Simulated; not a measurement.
Bicrystals of relaxed bulk Al (Fm-3m, 16.19 Å³/atom, gap on the mesh 0.00 eV): one grain is mirrored in the boundary plane and shifted (fractions of the plane's cell), where said the two species change places in it, close atoms are joined, tilt boundaries are opened by 0.15 Å, then atoms and the cell's height are relaxed. Energies are the mean of the cell's two boundaries over the bulk on a matched mesh; other shifts may lie lower.

Method: DFT PBEsol, scalar-relativistic, plane waves, PAW.

Cutoff 420 eV, Gaussian smearing of 0.10 eV, energies at zero smearing, symmetry of each start kept, no spin polarisation.

| start | atoms | k mesh | boundary energy (mJ/m²) | excess width (Å) | gap on the mesh (eV) |
| --- | --- | --- | --- | --- | --- |
| Σ5 (210), mirror between planes, shift [0.5, 0] | 20 | 10×10×2 | 722 | 0.44 | 0 |
| Σ5 (210), mirror on a plane, shift [0, 0.5] | 18 | 10×10×2 | 546 | 0.50 | 0 |

Small energy differences in metals hang on the k mesh (about 10 mJ/m² or 1 to 2 meV/atom on the mesh of the relaxation).

Cost: 2 runs of about 58 core-minutes in all, on Intel Xeon Processor @ 2.50GHz (Skylake/Cascade Lake) (shared hosts).